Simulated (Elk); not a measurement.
The system is NaCl.

```
CELL_PARAMETERS angstrom
3.50219 0.00000 0.00000
0.00000 3.50219 0.00000
0.00000 0.00000 3.50219
ATOMIC_POSITIONS crystal
Cl 0.50000 0.50000 0.50000
Na 0.00000 0.00000 0.00000
```

Measurements of this composition are mostly on another form, of space group No. 225.

Base run:

```yaml
Program: Elk 11.2.3 (patched build)
Functional: LDA
Potentials_or_basis: APW+lo
rgkmax: 8
k_mesh: 8 × 8 × 8
Occupations: fermi-dirac, width 0.05 eV
Spin: no spin polarisation
```

Its results: band gap on the k mesh 3.61 eV, indirect (least direct gap 4.12 eV).

Question: The run is repeated on the same cell with these changes: functional from LDA to PBEsol. What comes out?

Answer: Band gap on the k mesh 3.85 eV, indirect (least direct gap 4.35 eV).

Wall-clock times with 2 atoms in the input: LDA band structure, 7.5 s; PBEsol band structure, 7.6 s. They ran on 4 threads of Arm Neoverse V1. This isn't a like-for-like benchmark. The hosts were shared, so the times are rough.
